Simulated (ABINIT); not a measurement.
# AlAs (F-43m) in ABINIT: a series of runs

The runs below take AlAs through single point, with PBE, PBEsol, LDA.

Program: ABINIT 10.8.3 (patched build). These are calculated values, not measurements. Logs are shortened: lines on timing, memory, paths and dates and some standing lists are left out, and cuts for length are marked. The log counts tension as positive stress, the text compression.

### 1 Starting point

It takes space group F-43m (No. 216, cubic). The conventional cell has a = 5.661 Å, b = 5.661 Å, c = 5.661 Å, α = 90.00°, β = 90.00°, γ = 90.00°. As (site symmetry -43m) has 4 Al at 2.45 Å as nearest neighbours. Around Al (site symmetry -43m) lie 4 As at 2.45 Å.

### 2 Single point, PBE

The input, run.abi:

```
pp_dirpath "./"
pseudos "33_As_15_1.8_2.1_pbe_n_v1.0.psp8, 13_Al_3_1.9_1.9_pbe_n_v1.0.psp8"

acell 7.5641769609 7.5641769609 7.5641769609
rprim
     0.0000000000     0.7071067812     0.7071067812
     0.7071067812     0.0000000000     0.7071067812
     0.7071067812     0.7071067812     0.0000000000
ntypat 2
znucl 33 13
natom 2
typat 1 2
xred
     0.7500000000     0.7500000000     0.7500000000
     0.0000000000     0.0000000000     0.0000000000

ecut 30.0

kptopt 1
ngkpt 6 6 6
nshiftk 1
shiftk 0.0 0.0 0.0

ixc 11

nband 13
occopt 3
tsmear 0.00183747

nstep 100
tolvrs 1.0e-10

iomode 3
prtwf 0
prteig 0
prtebands 0
enunit 2
prtvol 2
prtden 1
prtvha 1
prtvclmb 1
prtpot 1
prtelf 1
```

Potentials or basis: SPMS NC PBE v1.0.

Command:

```bash
abinit run.abi > log 2>&1
```

run.abo:

```text
.Version 10.8.3 of ABINIT
 Symmetries : space group F-4 3 m (#216); Bravais cF (face-center cubic)
================================================================================
 Values of the parameters that define the memory need of the present run
     intxc =       0    ionmov =       0      iscf =       7    lmnmax =       6
     lnmax =       6     mgfft =      40  mpssoang =       3    mqgrid =    3001
     natom =       2  nloc_mem =       1    nspden =       1   nspinor =       1
    nsppol =       1      nsym =      24    n1xccc =    2501    ntypat =       2
    occopt =       3   xclevel =       2
       mpw =        2424          nfft =       64000          nkpt =          16
================================================================================
================================================================================

--------------------------------------------------------------------------------
------------- Echo of variables that govern the present computation ------------
--------------------------------------------------------------------------------
 -outvars: echo values of preprocessed input variables --------
            acell      7.5641769609E+00  7.5641769609E+00  7.5641769609E+00 Bohr
              amu      7.49215900E+01  2.69815390E+01
             ecut      3.00000000E+01 Hartree
           enunit           2
              ixc          11
         kptrlatt        6    0    0      0    6    0      0    0    6
          kptrlen      4.53850618E+01
            natom           2
            nband          13
            ngfft          40      40      40
             nkpt          16
            nstep         100
             nsym          24
           ntypat           2
           occopt           3
        prtebands           0
           prteig           0
           prtelf           1
           prtpot           1
         prtvclmb           1
           prtvha           1
           prtvol           2
            prtwf           0
            rprim      0.0000000000E+00  7.0710678120E-01  7.0710678120E-01
                       7.0710678120E-01  0.0000000000E+00  7.0710678120E-01
                       7.0710678120E-01  7.0710678120E-01  0.0000000000E+00
          spgroup         216
           tolvrs      1.00000000E-10
           tsmear      1.83747000E-03 Hartree
            typat      1  2
           xangst      4.2455999972E+00  4.2455999972E+00  4.2455999972E+00
                       0.0000000000E+00  0.0000000000E+00  0.0000000000E+00
            xcart      8.0230212349E+00  8.0230212349E+00  8.0230212349E+00
                       0.0000000000E+00  0.0000000000E+00  0.0000000000E+00
             xred      7.5000000000E-01  7.5000000000E-01  7.5000000000E-01
                       0.0000000000E+00  0.0000000000E+00  0.0000000000E+00
            znucl       33.00000   13.00000

================================================================================

 chkinp: Checking input parameters for consistency.

================================================================================
== DATASET  1 ==================================================================

--- !DatasetInfo
iteration_state: {dtset: 1, }
dimensions: {natom: 2, nkpt: 16, mband: 13, nsppol: 1, nspinor: 1, nspden: 1, mpw: 2424, }
cutoff_energies: {ecut:  30.0, pawecutdg:  -1.0, }
electrons: {nelect:   1.80000000E+01, charge:   0.00000000E+00, occopt:   3.00000000E+00, tsmear:   1.83747000E-03, }
meta: {optdriver: 0, ionmov: 0, optcell: 0, iscf: 7, paral_kgb: 0, }
...

 Exchange-correlation functional for the present dataset will be:
  GGA: Perdew-Burke-Ernzerhof functional - ixc=11
  J.P.Perdew, K.Burke, M.Ernzerhof, PRL 77, 3865 (1996)

 Real(R)+Recip(G) space primitive vectors, cartesian coordinates (Bohr,Bohr^-1):
 R(1)=  0.0000000  5.3486808  5.3486808  G(1)= -0.0934810  0.0934810  0.0934810
 R(2)=  5.3486808  0.0000000  5.3486808  G(2)=  0.0934810 -0.0934810  0.0934810
 R(3)=  5.3486808  5.3486808  0.0000000  G(3)=  0.0934810  0.0934810 -0.0934810
 Unit cell volume ucvol=  3.0603426E+02 bohr^3
 Angles (23,13,12)=  6.00000000E+01  6.00000000E+01  6.00000000E+01 degrees

 getcut: wavevector=  0.0000  0.0000  0.0000  ngfft=  40  40  40
         ecut(hartree)=     30.000   => boxcut(ratio)=   2.14473

--- Pseudopotential description ------------------------------------------------
- pspini: atom type   1  psp file is ./33_As_15_1.8_2.1_pbe_n_v1.0.psp8
    8   11    2    4       600   0.00000      pspcod,pspxc,lmax,lloc,mmax,r2well
    5.99000000000000    5.00000000000000    0.00000000000000   rchrg,fchrg,qchrg
     nproj     2     2     2
     extension_switch     1

- pspini: atom type   2  psp file is ./13_Al_3_1.9_1.9_pbe_n_v1.0.psp8
    8   11    2    4       600   0.00000      pspcod,pspxc,lmax,lloc,mmax,r2well
    5.99000000000000    5.00000000000000    0.00000000000000   rchrg,fchrg,qchrg
     nproj     2     2     2
     extension_switch     1

   8.03892083E+02                                ecore*ucvol(ha*bohr**3)
--------------------------------------------------------------------------------

================================================================================

[... 121 lines left out ...]
  3.61E-15 1.68E-14 1.10E-14 1.78E-11 1.11E-07
  -0.3333  0.5000  0.1667    1  7.95689E-13 kpt; spin; max resid(k); each band:
  2.28E-17 2.66E-17 4.66E-18 3.06E-17 1.84E-17 6.61E-16 4.47E-16 1.55E-16
  7.37E-15 7.98E-15 1.93E-15 1.91E-14 7.96E-13
 reduced coordinates (array xred) for    2 atoms
       0.750000000000      0.750000000000      0.750000000000
       0.000000000000      0.000000000000      0.000000000000
 rms dE/dt=  1.5232E-27; max dE/dt=  2.1541E-27; dE/dt below (all hartree)
    1      -0.000000000000     -0.000000000000      0.000000000000
    2       0.000000000000      0.000000000000      0.000000000000

 cartesian coordinates (angstrom) at end:
    1      4.24559999720579     4.24559999720579     4.24559999720579
    2      0.00000000000000     0.00000000000000     0.00000000000000

 cartesian forces (hartree/bohr) at end:
    1     -0.00000000000000    -0.00000000000000     0.00000000000000
    2      0.00000000000000     0.00000000000000    -0.00000000000000
 frms,max,avg= 1.9279606E-28 3.0205338E-28   0.000E+00  0.000E+00  0.000E+00 h/b

 cartesian forces (eV/Angstrom) at end:
    1     -0.00000000000000    -0.00000000000000     0.00000000000000
    2      0.00000000000000     0.00000000000000    -0.00000000000000
 frms,max,avg= 9.9139722E-27 1.5532209E-26   0.000E+00  0.000E+00  0.000E+00 e/A
 length scales=  7.564176960900  7.564176960900  7.564176960900 bohr
              =  4.002790064230  4.002790064230  4.002790064230 angstroms
 Fermi (or HOMO) energy (hartree) =   0.13184   Average Vxc (hartree)=  -0.34410
 Eigenvalues (hartree) for nkpt=  16  k points:
 kpt#   1, nband= 13, wtk=  0.00463, kpt=  0.0000  0.0000  0.0000 (reduced coord)
  -1.16118   -1.16118   -1.16118   -1.16067   -1.16067   -0.33085    0.10536    0.10536
   0.10536    0.18064    0.26333    0.26333    0.26333
      occupation numbers for kpt#   1
   2.00000    2.00000    2.00000    2.00000    2.00000    2.00000    2.00000    2.00000
   2.00000    0.00000    0.00000    0.00000    0.00000
 kpt#   2, nband= 13, wtk=  0.03704, kpt=  0.1667  0.0000  0.0000 (reduced coord)
  -1.16118   -1.16117   -1.16117   -1.16067   -1.16067   -0.32101    0.02832    0.09570
   0.09570    0.20919    0.27936    0.27936    0.29651
      occupation numbers for kpt#   2
   2.00000    2.00000    2.00000    2.00000    2.00000    2.00000    2.00000    2.00000
   2.00000    0.00000    0.00000    0.00000    0.00000
 kpt#   3, nband= 13, wtk=  0.03704, kpt=  0.3333  0.0000  0.0000 (reduced coord)
  -1.16117   -1.16115   -1.16115   -1.16067   -1.16067   -0.29612   -0.05966    0.08099
   0.08099    0.19253    0.28444    0.28444    0.38126
      occupation numbers for kpt#   3
   2.00000    2.00000    2.00000    2.00000    2.00000    2.00000    2.00000    2.00000
[... 64 lines left out ...]
      occupation numbers for kpt#  14
   2.00000    2.00000    2.00000    2.00000    2.00000    2.00000    2.00000    2.00000
   2.00000    0.00000    0.00000    0.00000    0.00000
 kpt#  15, nband= 13, wtk=  0.11111, kpt= -0.3333  0.3333  0.1667 (reduced coord)
  -1.16117   -1.16115   -1.16112   -1.16067   -1.16066   -0.26366   -0.08276   -0.01114
   0.03092    0.25019    0.27427    0.35245    0.37834
      occupation numbers for kpt#  15
   2.00000    2.00000    2.00000    2.00000    2.00000    2.00000    2.00000    2.00000
   2.00000    0.00000    0.00000    0.00000    0.00000
 kpt#  16, nband= 13, wtk=  0.05556, kpt= -0.3333  0.5000  0.1667 (reduced coord)
  -1.16119   -1.16113   -1.16111   -1.16068   -1.16065   -0.25777   -0.08531   -0.00245
   0.00660    0.22210    0.25704    0.36746    0.39376
      occupation numbers for kpt#  16
   2.00000    2.00000    2.00000    2.00000    2.00000    2.00000    2.00000    2.00000
   2.00000    0.00000    0.00000    0.00000    0.00000
 Fermi (or HOMO) energy (eV) =   3.58761   Average Vxc (eV)=  -9.36355
 Eigenvalues (   eV  ) for nkpt=  16  k points:
 kpt#   1, nband= 13, wtk=  0.00463, kpt=  0.0000  0.0000  0.0000 (reduced coord)
 -31.59733  -31.59733  -31.59733  -31.58348  -31.58348   -9.00283    2.86694    2.86694
   2.86694    4.91547    7.16548    7.16548    7.16548
 kpt#   2, nband= 13, wtk=  0.03704, kpt=  0.1667  0.0000  0.0000 (reduced coord)
 -31.59724  -31.59705  -31.59705  -31.58340  -31.58340   -8.73510    0.77072    2.60414
   2.60414    5.69238    7.60186    7.60186    8.06841
 kpt#   3, nband= 13, wtk=  0.03704, kpt=  0.3333  0.0000  0.0000 (reduced coord)
 -31.59708  -31.59662  -31.59662  -31.58337  -31.58337   -8.05771   -1.62347    2.20385
   2.20385    5.23912    7.74005    7.74005   10.37450
 kpt#   4, nband= 13, wtk=  0.01852, kpt=  0.5000  0.0000  0.0000 (reduced coord)
 -31.59695  -31.59637  -31.59637  -31.58329  -31.58329   -7.58616   -2.70107    2.04226
   2.04226    5.01279    7.55838    7.55838   10.63139
 kpt#   5, nband= 13, wtk=  0.02778, kpt=  0.1667  0.1667  0.0000 (reduced coord)
 -31.59749  -31.59680  -31.59680  -31.58362  -31.58323   -8.64463    0.86227    2.08392
   2.08392    6.16284    6.80135    8.49706    8.49706
 kpt#   6, nband= 13, wtk=  0.11111, kpt=  0.3333  0.1667  0.0000 (reduced coord)
 -31.59743  -31.59642  -31.59636  -31.58363  -31.58307   -8.09207   -0.97575    1.43959
[... 16 lines left out ...]
 kpt#  12, nband= 13, wtk=  0.05556, kpt= -0.3333  0.3333  0.0000 (reduced coord)
 -31.59707  -31.59611  -31.59585  -31.58354  -31.58303   -7.17487   -2.18288   -0.65328
   1.33212    5.46950    9.21515   10.18719   10.49507
 kpt#  13, nband= 13, wtk=  0.01389, kpt=  0.5000  0.5000  0.0000 (reduced coord)
 -31.59806  -31.59541  -31.59541  -31.58401  -31.58257   -7.03809   -2.55923    0.69407
   0.69407    4.30669    5.17311   13.19639   13.19639
 kpt#  14, nband= 13, wtk=  0.11111, kpt=  0.5000  0.3333  0.1667 (reduced coord)
 -31.59732  -31.59628  -31.59591  -31.58367  -31.58300   -7.53346   -1.76933    0.14869
   1.22081    6.54258    7.42525    8.03509   10.80375
 kpt#  15, nband= 13, wtk=  0.11111, kpt= -0.3333  0.3333  0.1667 (reduced coord)
 -31.59692  -31.59649  -31.59567  -31.58358  -31.58304   -7.17445   -2.25200   -0.30324
   0.84141    6.80814    7.46330    9.59066   10.29528
 kpt#  16, nband= 13, wtk=  0.05556, kpt= -0.3333  0.5000  0.1667 (reduced coord)
 -31.59746  -31.59603  -31.59542  -31.58377  -31.58283   -7.01435   -2.32146   -0.06667
   0.17953    6.04358    6.99446    9.99915   10.71463
 Total charge density [el/Bohr^3]
)     Maximum=    1.7231E+00  at reduced coord.    0.7000    0.7250    0.8750
)Next maximum=    1.7231E+00  at reduced coord.    0.7250    0.7000    0.8750
)     Minimum=    4.3678E-04  at reduced coord.    0.0000    0.0000    0.0000
)Next minimum=    8.5267E-04  at reduced coord.    0.7500    0.7500    0.7500
   Integrated=    1.8000E+01

--- !EnergyTerms
iteration_state     : {dtset: 1, }
comment             : Components of total free energy in Hartree
kinetic             :  6.27554633373955E+01
hartree             :  3.24906948181242E+01
xc                  : -2.16822188487009E+01
Ewald energy        : -5.35193630206921E+01
psp_core            :  2.62680423793109E+00
local_psp           : -8.29364509132985E+01
non_local_psp       : -4.10527634726610E+01
internal            : -1.01317833861902E+02
'-kT*entropy'       : -8.97352815170793E-10
total_energy        : -1.01317833862799E+02
total_energy_eV     : -2.75699871084676E+03
band_energy         : -1.21383768354184E+01
...

 Cartesian components of stress tensor (hartree/bohr^3)
  sigma(1 1)= -8.54923180E-05  sigma(3 2)=  0.00000000E+00
  sigma(2 2)= -8.54923180E-05  sigma(3 1)=  0.00000000E+00
  sigma(3 3)= -8.54923180E-05  sigma(2 1)=  0.00000000E+00

-Cartesian components of stress tensor (GPa)         [Pressure=  2.5153E+00 GPa]
- sigma(1 1)= -2.51527084E+00  sigma(3 2)=  0.00000000E+00
- sigma(2 2)= -2.51527084E+00  sigma(3 1)=  0.00000000E+00
- sigma(3 3)= -2.51527084E+00  sigma(2 1)=  0.00000000E+00

== END DATASET(S) ==============================================================
================================================================================

 -outvars: echo values of variables after computation  --------
            acell      7.5641769609E+00  7.5641769609E+00  7.5641769609E+00 Bohr
           etotal     -1.0131783386E+02
            fcart     -1.0068446079E-28 -1.0068446079E-28  3.0205338237E-28
                       1.0068446079E-28  1.0068446079E-28 -3.0205338237E-28
            rprim      0.0000000000E+00  7.0710678120E-01  7.0710678120E-01
                       7.0710678120E-01  0.0000000000E+00  7.0710678120E-01
                       7.0710678120E-01  7.0710678120E-01  0.0000000000E+00
           strten     -8.5492318035E-05 -8.5492318035E-05 -8.5492318035E-05
                       0.0000000000E+00  0.0000000000E+00  0.0000000000E+00
           xangst      4.2455999972E+00  4.2455999972E+00  4.2455999972E+00
                       0.0000000000E+00  0.0000000000E+00  0.0000000000E+00
             xred      7.5000000000E-01  7.5000000000E-01  7.5000000000E-01
                       0.0000000000E+00  0.0000000000E+00  0.0000000000E+00
 Calculation completed.
```

Wall time 16 s (1 thread of Arm Neoverse V1, shared host); peak memory 0.07 GiB.

What came out:

| Property | Result |
| --- | --- |
| Free energy | -2756.9987 eV |
| Pressure | 2.5 GPa |
| Band gap on the k mesh | 1.44 eV, indirect (least direct gap 2.05 eV) |
| Valence electrons inside the program's atomic spheres | As 12.42; Al 0.88 |

Levels at points of the mesh, in eV from the valence-band top:
```
           k point  band 5  band 6  band 7  band 8  band 9  band 10  band 11  band 12  band 13
(0.00, 0.00, 0.00)  -34.45  -11.87    0.00    0.00    0.00     2.05     4.30     4.30     4.30
(0.50, 0.00, 0.00)  -34.45  -10.45   -5.57   -0.82   -0.82     2.15     4.69     4.69     7.76
(0.50, 0.50, 0.00)  -34.45   -9.91   -5.43   -2.17   -2.17     1.44     2.31    10.33    10.33
```

A k mesh can miss the band edges. As with any semilocal functional, this PBE gap is likely too small.

### 3 Single point, PBEsol

The input, run.abi:

```
# Pseudopotentials
pp_dirpath "./"
pseudos "As.GGA_PBE-JTH.xml, Al.GGA_PBE-JTH.xml"

# Structure
acell 3*1.0
rprim
     0.0000000000     5.3486808231     5.3486808231
     5.3486808231     0.0000000000     5.3486808231
     5.3486808231     5.3486808231     0.0000000000
ntypat 2
znucl 33 13
natom 2
typat 1 2
xred
     0.7500000000     0.7500000000     0.7500000000
     0.0000000000     0.0000000000     0.0000000000

# Plane-wave basis
ecut 15.0
pawecutdg 30.0

# k points
kptopt 1
ngkpt 6 6 6
nshiftk 1
shiftk 0.0 0.0 0.0

# Exchange and correlation
ixc -116133

# Bands and occupations
nband 13
occopt 3
tsmear 0.05 eV

# SCF cycle
nstep 100
tolvrs 1.0e-9

# Output
iomode 3
prtwf 0
prteig 0
prtebands 0
enunit 1
prtvol 2
prtden 1
prtvha 1
prtvclmb 1
prtpot 1
```

Potentials or basis: JTH PAW PBE v2.0.

Command:

```bash
abinit run.abi > log 2>&1
```

Run time: 13 s. Hardware: 1 thread of Arm Neoverse V1, shared host; peak memory 0.1 GiB.

The run converged. Its results:

| Quantity | Value |
| --- | --- |
| Free energy | -3155.9581 eV |
| Pressure | 0.6 GPa |
| Band gap on the k mesh | 1.32 eV, indirect (least direct gap 1.95 eV) |
| Valence electrons inside the program's atomic spheres | As 12.77; Al 0.74 |

Levels at points of the mesh, in eV from the valence-band top:
```csv
k point,band 7,band 8,band 9,band 10,band 11,band 12
"(0.00, 0.00, 0.00)",0.00,0.00,0.00,1.95,4.26,4.26
"(0.50, 0.00, 0.00)",-5.61,-0.83,-0.83,2.07,4.63,4.63
"(0.50, 0.50, 0.00)",-5.45,-2.19,-2.19,1.32,2.22,10.27
```

Caveat: the PAW data sets were made with another functional, which shifts forces and pressure a little.

[end of part 1 of 2]
